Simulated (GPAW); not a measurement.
# SnS2 (Berndtite-2T) (P-3m1) in GPAW: further runs

The runs below take SnS2 (Berndtite-2T) through band structure, equation of state, with BLYP, PBE, vdW-DF2.

All numbers are computed with GPAW 26.7.0; they aren't measurements. Logs are shortened: lines on timing, memory, paths and dates and some standing lists are left out, and cuts for length are marked. The log counts tension as positive stress, the text compression.

**1. The structure**

Symmetry: P-3m1, No. 164, trigonal system. The conventional cell has a = 3.639 Å, b = 3.639 Å, c = 5.868 Å, α = 90.00°, β = 90.00°, γ = 120.00°. Around Sn (site symmetry -3m) lie 6 S at 2.56 Å. Around S (site symmetry 3m) lie 3 Sn at 2.56 Å.

**2. Band structure, BLYP**

run.py

```python
from ase.dft.bandgap import bandgap
from ase.io import read, write
from ase.units import GPa
from gpaw import GPAW, PW, setup_paths

setup_paths.insert(0, '.')

atoms = read('POSCAR')

calc = GPAW(mode=PW(600),
            xc='BLYP',
            kpts={'size': (8, 8, 5), 'gamma': True},
            occupations={'name': 'fermi-dirac', 'width': 0.05},
            nbands=24,
            convergence={'density': 1e-05, 'energy': 1e-05},
            eigensolver='davidson',
            maxiter=150,
            txt='gpaw.txt')
atoms.calc = calc
energy = atoms.get_potential_energy()
forces = atoms.get_forces()
stress = atoms.get_stress()
calc.write('gs.gpw')
write('result.traj', atoms)
print(f'Energy: {energy:.6f} eV')
print('Forces (eV/A):')
print(forces.round(4))
print('Stress (GPa):', (stress / GPa).round(3))
print('Fermi level:', round(calc.get_fermi_level(), 4), 'eV')
print(f'Gap: {bandgap(calc)[0]:.4f} eV, direct: {bandgap(calc, direct=True)[0]:.4f} eV')

path = atoms.cell.bandpath('GMKGALHA,LM,KH', npoints=60, eps=1e-4)
bs_calc = calc.fixed_density(kpts=path, symmetry='off', nbands=38,
                             convergence={'bands': 'CBM+6.0', 'eigenstates': 1e-6}, txt='bands.txt')
bs = bs_calc.band_structure()
bs.write('bs.json')
print(f'Gap on the path: {bandgap(bs_calc)[0]:.4f} eV')
```

POSCAR

```
SnS2
1.0
    3.6390000000      0.0000000000      0.0000000000
   -1.8195000000      3.1514664444      0.0000000000
    0.0000000000      0.0000000000      5.8680000000
Sn S
1 2
Direct
    0.0000000000      0.0000000000      0.0000000000
    0.6666666667      0.3333333333      0.7500000000
    0.3333333333      0.6666666667      0.2500000000
```

Potentials or basis: PAW data sets generated in the run's folder for this functional, pw.

On the command line:

```sh
gpaw-setup -f BLYP S Sn
OMP_NUM_THREADS=1 python run.py
```

gpaw.txt:

```text
__  _  _
 | _ |_)|_||  |
 |__||  | ||/\| - 26.7.0

Input parameters:
  mode=PW(ecut=600.0),
  convergence={'density': 1e-05, 'energy': 1e-05},
  eigensolver=Davidson(niter=2),
  kpts=MonkhorstPack(size=(8, 8, 5), gamma=True),
  maxiter=150,
  nbands=24,
  occupations=Occupations(name='fermi-dirac', width=0.05),
  xc=XC(name='BLYP')

Diagonalizing LCAO Hamiltonian
Converting LCAO to pw mode

            S

         S

       Sn

Atoms  # Å, Bohr magnetons
|   | symbol |         x |        y |        z |    initial magnetic moments |
|---|--------|-----------|----------|----------|-----------------------------|
| 0 |     Sn |  0.000000 | 0.000000 | 0.000000 | ( 0.0000,  0.0000,  0.0000) |
| 1 |      S |  1.819500 | 1.050489 | 4.401000 | ( 0.0000,  0.0000,  0.0000) |
| 2 |      S | -0.000000 | 2.100978 | 1.467000 | ( 0.0000,  0.0000,  0.0000) |

Unit cell  # Å
| periodic |         x |        y |        z |  lengths |     angles |
|----------|-----------|----------|----------|----------|------------|
|      yes |  3.639000 | 0.000000 | 0.000000 | 3.639000 |  90.000000 |
|      yes | -1.819500 | 3.151466 | 0.000000 | 3.639000 |  90.000000 |
|      yes |  0.000000 | 0.000000 | 5.868000 | 5.868000 | 120.000000 |

Number of symmetries: 12
Symmetry operations  # r_c * U_cc + t_c -> r_c
|    | kind |            matrix            |
|----|------|------------------------------|
|  0 |  σ   |  1, 1, 0,  0,-1, 0,  0, 0, 1 |
|  1 |  S6  |  1, 1, 0, -1, 0, 0,  0, 0,-1 |
|  2 |  E   |  1, 0, 0,  0, 1, 0,  0, 0, 1 |
|  3 |  C2  |  1, 0, 0, -1,-1, 0,  0, 0,-1 |
|  4 |  C2  |  0, 1, 0,  1, 0, 0,  0, 0,-1 |
|  5 |  C3  |  0, 1, 0, -1,-1, 0,  0, 0, 1 |
|  6 |  S6  |  0,-1, 0,  1, 1, 0,  0, 0,-1 |
|  7 |  σ   |  0,-1, 0, -1, 0, 0,  0, 0, 1 |
|  8 |  σ   | -1, 0, 0,  1, 1, 0,  0, 0, 1 |
|  9 |  i   | -1, 0, 0,  0,-1, 0,  0, 0,-1 |
| 10 |  C3  | -1,-1, 0,  1, 0, 0,  0, 0, 1 |
| 11 |  C2  | -1,-1, 0,  0, 1, 0,  0, 0,-1 |

BZ-sampling:
  Number of BZ points: 320
  Number of IBZ points: 40

  Monkhorst-Pack size: [8, 8, 5]
  Monkhorst-Pack shift: [0.0625, 0.0625, 0.0]

K-points  # in reciprocal-cell coordinates
|     |                                coordinates |     weight |
|-----|--------------------------------------------|------------|
|   0 | (  0.00000000,   0.00000000,   0.00000000) | 0.00312500 |
|   1 | (  0.00000000,   0.00000000,   0.20000000) | 0.00625000 |
|   2 | (  0.00000000,   0.00000000,   0.40000000) | 0.00625000 |
|   3 | (  0.12500000,   0.00000000,  -0.40000000) | 0.01875000 |
|   4 | (  0.12500000,   0.00000000,  -0.20000000) | 0.01875000 |
|   5 | (  0.12500000,   0.00000000,   0.00000000) | 0.01875000 |
|   6 | (  0.12500000,   0.00000000,   0.20000000) | 0.01875000 |
|   7 | (  0.12500000,   0.00000000,   0.40000000) | 0.01875000 |
|   8 | (  0.25000000,  -0.12500000,   0.00000000) | 0.01875000 |
|   9 | (  0.25000000,  -0.12500000,   0.20000000) | 0.03750000 |
| ... |                                            |            |
|  39 | (  0.50000000,   0.50000000,   0.40000000) | 0.01875000 |

Plane wave coefficients: 2297
Cutoff: 600.0 eV

Spin-components: 1 (collinear spins)
Bands:           24
Projectors:      16
Spin-degeneracy: 2
Datatype:        complex128

Parallelization:
  kpt:    1
  domain: 1
  band:   1

Density:
  Valence electrons: 26.0
  Components: 1
  Grid points: [21 21 35]
  Charge: 0.0  # |e|

Potential:
  Grid points: [21 21 35]

species:
  Sn:
    name:    Tin
    Z:       50.0
    valence: 14
    core:    36
    charge:  0.0  # [|e|]
    compensation charges:
      type: gauss
      rc: 0.38  # [Å]
      lmax: 2
    cutoffs:
      filter: 2.23  # [Å]
      core: 2.35  # [Å]
    projectors
    | kind |    occ | energy [eV] | rcut [Å] |
    |------|--------|-------------|----------|
    |   5s |  2.000 |     -10.458 |    1.201 |
    |   5p |  2.000 |      -3.591 |    1.270 |
    |   4d | 10.000 |     -25.617 |    1.185 |
    |    s |        |      16.754 |    1.201 |
    |    p |        |      23.621 |    1.270 |
    |    d |        |       1.594 |    1.185 |

    Using partial waves for Sn as LCAO basis

  S:
    name:    Sulfur
    Z:       16.0
    valence: 6
    core:    10
    charge:  0.0  # [|e|]
    compensation charges:
      type: gauss
      rc: 0.24  # [Å]
      lmax: 2
    cutoffs:
      filter: 1.77  # [Å]
      core: 1.66  # [Å]
    projectors
    | kind |    occ | energy [eV] | rcut [Å] |
    |------|--------|-------------|----------|
    |   3s |  2.000 |     -17.111 |    0.974 |
    |   3p |  4.000 |      -6.865 |    0.979 |
    |    s |        |      10.101 |    0.974 |
    |    p |        |      20.346 |    0.979 |
    |    d |        |       0.000 |    0.900 |

    Using partial waves for S as LCAO basis

Reference energy: -189753.114561  # eV

eigensolver:
  Davidson
  Converge bands: occupied
  niter=2

density mixing:
  MSR1-Mixer
  Pratt-step length: 0.05
  Maximum mixing coefficient: 0.75
  Old densities: 10
  SVD Regularization: 0.005
  Good broyden scale: 1.0
  Trust region scale: 1.0
  Backstep threshold: 4.0
  History deletion threshold: 6.0
  Fourier metric: weight=20.0, sigma=0.015

occupation numbers:
  Fermi-Dirac:
    width: 0.0500  # eV

poisson solver:
  ecut: 4800.0  # eV

xc functional:
  name: BLYP with 2 nearest neighbor stencil

convergence criteria:
- Maximum integral of absolute [dens]ity change: 1e-05 electrons / valence electron
- Maximum [total energy] change in last 3 cyles: 1e-05 eV / valence electron
- Maximum integral of absolute [eigenst]ate change: 4e-08 eV^2 / valence electron
maximum number of iterations: 150

SCF iterations
|iter     | |      energy | eigst |  dens |
|---------|-|-------------|-------|-------|
|iter:   1| |  -11.871825 | +0.11 |       |
|iter:   2| |  -11.763216 | -1.36 | -1.09 |
|iter:   3| |  -11.377169 | -1.49 | -1.14 |
|iter:   4| |  -11.341161 | -2.47 | -1.61 |
|iter:   5| |  -11.341200 | -3.75 | -2.02 |
|iter:   6| |  -11.341416c| -3.97 | -2.31 |
|iter:   7| |  -11.341448c| -4.96 | -3.28 |
|iter:   8| |  -11.341454c| -5.88 | -3.74 |
|iter:   9| |  -11.341455c| -6.57 | -4.30 |
|iter:  10| |  -11.341455c| -7.48c| -5.22c|

Converged in 10 steps
Energy contributions relative to reference atoms: (reference = -189753.114561)

Energy contributions:
  Kinetic:          30.972334
  Coulomb:         -27.605281
  Zero:              0.100030
  External:          0.000000
  Xc:              -14.808537
  Entropy:          -0.000000
  Spinorbit:         0.000000
  ----------------------------
  Free energy:     -11.341455
  Extrapolated:    -11.341455

dipole moment: (-6.079486, -10.529978, -19.606718)  # |e|*Ang

Fermi level: 5.885
Eigenvalues  # (at kpt = [0.000, 0.000, 0.000])
| band index |      eig [eV] | occ [0-2] |
|------------|---------------|-----------|
|          0 |       -15.863 |     2.000 |
|        ... |               |           |
|          5 |        -8.692 |     2.000 |
|          6 |        -6.640 |     2.000 |
|          7 |        -0.488 |     2.000 |
|          8 |         4.491 |     2.000 |
|          9 |         4.491 |     2.000 |
|         10 |         4.797 |     2.000 |
[... 8 lines left out ...]
|         19 |        14.809 |     0.000 |
|         20 |        15.936 |     0.000 |
|        ... |               |           |
|         23 |        16.992 |     0.000 |

Gap: 1.448 eV
Transition (v -> c):
  (s=0, k=0, n=12, [0.00, 0.00, 0.00]) -> (s=0, k=39, n=13, [0.50, 0.50, 0.40])
Direct/indirect transitions are different
Direct gap: 1.892 eV
Transition at: (s=0, k=0, n=12, [0.00, 0.00, 0.00])

Forces  # eV/Ang
|        x |       y |        z |
|----------|---------|----------|
| -0.00000 | 0.00000 |  0.00000 |  # Sn   0
| -0.00000 | 0.00000 | -0.47213 |  # S    1
|  0.00000 | 0.00000 |  0.47213 |  # S    2

Stress tensor  # eV/Ang^3
|         x |         y |         z |
|-----------|-----------|-----------|
| -0.056018 |  0.000000 |  0.000000 |
|  0.000000 | -0.056018 | -0.000000 |
|  0.000000 | -0.000000 | -0.043715 |

# Writing to gs.gpw (mode='')
```

Wall time 71 s (1 thread of Arm Neoverse V2, shared host); peak memory 0.32 GiB.

Results:

```
Free energy             : -11.3415 eV
Pressure                : 8.3 GPa
Largest force           : 0.472 eV/Å
Band gap on the k mesh  : 1.45 eV, indirect (least direct gap 1.89 eV)
Band gap along the path : 1.41 eV, indirect (least direct gap 1.89 eV)
```

Forces in eV/Å, atoms in the order of the input:
```
Sn   0.000  0.000  0.000
S    0.000  0.000 -0.472
S    0.000  0.000  0.472
```

Levels at the corners of the path, in eV from the valence-band top:
```tsv
point	band 10	band 11	band 12	band 13	band 14	band 15	band 16	band 17
Γ	-0.67	-0.37	-0.37	-0.02	1.88	3.76	5.44	5.44
M	-2.73	-2.55	-1.03	-0.30	1.71	4.55	6.12	6.12
K	-3.50	-3.20	-1.41	-1.41	1.99	7.02	7.02	7.73
Γ	-0.67	-0.37	-0.37	-0.02	1.88	3.76	5.44	5.44
A	-0.76	-0.76	-0.23	-0.23	3.04	3.84	5.18	5.18
L	-2.39	-1.79	-0.74	-0.65	1.47	4.78	5.58	6.60
H	-4.03	-3.58	-0.35	-0.35	2.99	5.42	5.42	7.07
A	-0.76	-0.76	-0.23	-0.23	3.04	3.84	5.18	5.18
L	-2.39	-1.79	-0.74	-0.65	1.47	4.78	5.58	6.60
M	-2.73	-2.55	-1.03	-0.30	1.71	4.55	6.12	6.12
K	-3.50	-3.20	-1.41	-1.41	1.99	7.02	7.02	7.73
H	-4.03	-3.58	-0.35	-0.35	2.99	5.42	5.42	7.07
```

Caveat: spin-orbit coupling is left out, which moves the levels of the heavy elements; this functional lacks dispersion, which binds the layers, so the pressure and a relaxed spacing across them are unreliable.

**3. Band structure, PBE**

run.py

```python
from ase import Atoms
from ase.dft.bandgap import bandgap
from ase.io import write
from gpaw import GPAW

atoms = Atoms(['Sn', 'S', 'S'],
              cell=[[3.639, 0.0, 0.0],
                    [-1.8195, 3.1514664444, 0.0],
                    [0.0, 0.0, 5.868]],
              scaled_positions=[[0.0, 0.0, 0.0],
                                [0.6666666667, 0.3333333333, 0.75],
                                [0.3333333333, 0.6666666667, 0.25]],
              pbc=True)

calc = GPAW(mode='lcao',
            h=0.16,
            basis='dz(dzp)',
            xc='PBE',
            kpts={'size': (6, 6, 3), 'gamma': True},
            occupations={'name': 'fermi-dirac', 'width': 0.05},
            convergence={'density': 1e-05, 'energy': 1e-05},
            maxiter=150,
            txt='gpaw.txt')
atoms.calc = calc
energy = atoms.get_potential_energy()
forces = atoms.get_forces()
calc.write('gs.gpw')
write('result.traj', atoms)
print(f'Energy: {energy:.6f} eV')
print('Forces (eV/A):')
print(forces.round(4))
print('Fermi level:', round(calc.get_fermi_level(), 4), 'eV')
print(f'Gap: {bandgap(calc)[0]:.4f} eV, direct: {bandgap(calc, direct=True)[0]:.4f} eV')

path = atoms.cell.bandpath('GMKGALHA,LM,KH', npoints=80, eps=1e-4)
bs_calc = calc.fixed_density(kpts=path, symmetry='off', txt='bands.txt')
bs = bs_calc.band_structure()
bs.write('bs.json')
print(f'Gap on the path: {bandgap(bs_calc)[0]:.4f} eV')
```

Potentials or basis: GPAW PAW data sets (gpaw-data 1.2.1), lcao:dz(dzp).

On the command line:

```sh
OMP_NUM_THREADS=1 python run.py
```

Run time: 14 s. Hardware: 1 thread of Arm Neoverse V2, shared host; peak memory 0.23 GiB.

These settings aren't checked as converged: the numbers below hold their error.

What came out:

```
Free energy             : -11.0836 eV
Largest force           : 0.933 eV/Å
Band gap on the k mesh  : 1.45 eV, indirect (least direct gap 1.48 eV)
Band gap along the path : 1.45 eV, indirect (least direct gap 1.48 eV)
```

Caveat: the real-space grid adds noise to forces; spin-orbit coupling is left out, which moves the levels of the heavy elements; this functional lacks dispersion, which binds the layers, so the pressure and a relaxed spacing across them are unreliable; the basis of atomic orbitals isn't converged, which shifts pressures, moduli and gaps.

**4. Equation of state, vdW-DF2**

run.py

```python
from ase import Atoms
from ase.eos import EquationOfState
from ase.io import Trajectory
from ase.units import GPa
from gpaw import GPAW, PW

atoms = Atoms(['Sn', 'S', 'S'],
              cell=[[3.639, 0.0, 0.0],
                    [-1.8195, 3.1514664444, 0.0],
                    [0.0, 0.0, 5.868]],
              scaled_positions=[[0.0, 0.0, 0.0],
                                [0.6666666667, 0.3333333333, 0.75],
                                [0.3333333333, 0.6666666667, 0.25]],
              pbc=True)

traj = Trajectory('eos.traj', 'w')
volumes, energies = [], []
for x in [0.94, 0.96, 0.98, 1.0, 1.02, 1.04, 1.06]:
    a = atoms.copy()
    a.set_cell(atoms.cell * x**(1 / 3), scale_atoms=True)
    calc = GPAW(mode=PW(600),
                xc={'name': 'vdW-DF2', 'backend': 'libvdwxc'},
                kpts={'size': (6, 6, 3), 'gamma': True},
                occupations={'name': 'fermi-dirac', 'width': 0.05},
                nbands=24,
                convergence={'density': 1e-05, 'energy': 1e-05},
                maxiter=150,
                txt=f'eos-{x:.2f}.txt')
    a.calc = calc
    energies.append(a.get_potential_energy(force_consistent=True))
    volumes.append(a.get_volume())
    calc.write(f'eos-{x:.2f}.gpw')
    traj.write(a)
    print(f'{x:.2f} {volumes[-1]:10.4f} A^3 {energies[-1]:14.6f} eV', flush=True)

v0, e0, B = EquationOfState(volumes, energies, eos='birchmurnaghan').fit()
print(f'V0 = {v0:.4f} A^3, E0 = {e0:.6f} eV, B0 = {B / GPa:.2f} GPa')
```

Potentials or basis: GPAW PAW data sets (gpaw-data 1.2.1), pw.

On the command line:

```sh
OMP_NUM_THREADS=1 python run.py
```

Run time: 1.8 min. Hardware: 1 thread of Arm Neoverse V2, shared host; peak memory 0.36 GiB.

It converged, with:

* Equilibrium volume: 25.67 Å³/atom (rough: see the caveat)
* Bulk modulus at fixed shape and positions: 54 GPa (rough)

Energy against volume, from the lowest point:
```
volume (Å³/atom)  energy (meV/atom)
          21.086             177.39
          21.535             132.39
          21.983              94.45
          22.432              62.91
          22.880              36.99
          23.329              16.14
          23.778               0.00
```

Caveat: the minimum lies near or beyond the end of the volumes run; the cell was scaled at fixed shape and fractional positions, which overstates the stiffness of a crystal with free parameters, most of all of layers and chains; the PAW data sets were made with another functional, which shifts forces and pressure a little.
